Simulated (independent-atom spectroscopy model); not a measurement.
**ZnCr₂Se₄: calculated X-ray and electron spectroscopy data**

Density 5.665 g/cm³ (from a cell in the Crystallography Open Database); formula mass 485 g/mol; mass fractions Zn 13.5 %, Cr 21.4 %, Se 65.1 %.

**Photoelectron survey.** Simulated without chemical shifts from Dirac-Slater cross sections, dipole angular factors and TPP-2M paths; analyser transmission is flat. The TPP-2M gap parameter is set to 0, which shortens the paths if the solid is an insulator. Listed are full shells bound by more than 14 eV, with kinetic energy above 150 eV and area above 1 % of the strongest (a doublet is listed only if both partners pass the cuts on binding and kinetic energy, and then whole if its stronger partner passes 1 %); Auger lines and the 2s levels of N, O and F are left out, and shallow levels are bands in real solids.

Conditions: photon energy 1486.7 eV, 54.7° between source and analyser.

```tsv
binding energy (eV)	assignment	relative intensity
42.2	Cr 3p	20.9
54.6	Se 3d5/2	47.8
55.5	Se 3d3/2	32.8
74.1	Cr 3s	10.5
88.6	Zn 3p3/2	16.3
91.4	Zn 3p1/2	8.4
139.8	Zn 3s	8.9
160.7	Se 3p3/2	100.0
166.5	Se 3p1/2	51.7
229.6	Se 3s	46.2
574.1	Cr 2p3/2	95.7
583.8	Cr 2p1/2	49.2
696.0	Cr 2s	45.1
1021.8	Zn 2p3/2	73.3
1044.9	Zn 2p1/2	36.5
1196.2	Zn 2s	16.9
```

**Core-loss edges.** Simulated for a thin specimen: atoms × partial cross section (first Born approximation, Dirac-Hartree-Slater continuum), single scattering, no white lines or giant resonances. Listed are K, p, d and f edges from 35 to 3200 eV; where a pair is split by more than 0.35 of the window only the lower edge is given, and overlap of windows is ignored.

Conditions: 100 keV beam, collection semi-angle 20 mrad, window 100 eV.

```tsv
edge (eV)	assignment	relative intensity	cross section (b)
42	Cr M2,3	24.4	103000
55	Se M4,5	100.0	211000
89	Zn M2,3	3.5	29100
161	Se M2,3	6.5	13700
574	Cr L2,3	1.5	6250
1022	Zn L2,3	0.17	1460
1434	Se L3	0.18	388
```

**X-ray optical constants.** With n = 1 − δ + iβ, δ and β are computed by summing Henke factors over the formula unit; they are rough near edges. The attenuation length counts photoabsorption alone, and no critical angle is given where β exceeds 0.3 δ.

```
hν (eV)          δ          β  attenuation length (μm)  critical angle (°)
  183.3  1.081e-02  1.228e-02                   0.0438                   –
    206  1.000e-02  9.848e-03                   0.0486                   –
  524.9  2.387e-03  8.346e-04                    0.225                   –
    738  1.398e-03  4.991e-04                    0.268                   –
 1253.6  4.929e-04  1.253e-04                    0.628                1.80
   2760  1.351e-04  2.373e-05                     1.51               0.942
 4510.8  5.036e-05  3.905e-06                     5.60               0.575
  20400  2.512e-06  1.060e-07                     45.6               0.128
```

The total electron density is 1.50 per Å³.

**Electron mean free paths.** Computed with TPP-2M (inelastic) and free-atom Dirac partial waves (elastic, transport); the effective attenuation length for overlayers is L = λ(1 − 0.738 ω) with albedo ω = λ/(λ + λ_tr). The TPP-2M gap parameter is set to 0, which shortens the paths if the solid is an insulator. Both formulas are extrapolated above 2 keV.

TPP-2M valence count per formula unit: 48; free-electron plasmon energy 21.6 eV.

| energy (eV) | inelastic λ (nm) | elastic (nm) | transport (nm) | albedo | attenuation length (nm) |
| --- | --- | --- | --- | --- | --- |
| 114 | 0.515 | 0.430 | 1.09 | 0.321 | 0.393 |
| 1200 | 2.21 | 1.27 | 7.53 | 0.227 | 1.84 |
| 1400 | 2.49 | 1.38 | 9.22 | 0.213 | 2.10 |
| 2000 | 3.30 | 1.70 | 15.0 | 0.180 | 2.86 |
| 3000 | 4.57 | 2.17 | 27.0 | 0.145 | 4.08 |
| 5000 | 6.95 | 3.01 | 58.4 | 0.106 | 6.41 |
| 6290 | 8.42 | 3.52 | 83.9 | 0.091 | 7.85 |
| 8000 | 10.3 | 4.16 | 123 | 0.078 | 9.72 |
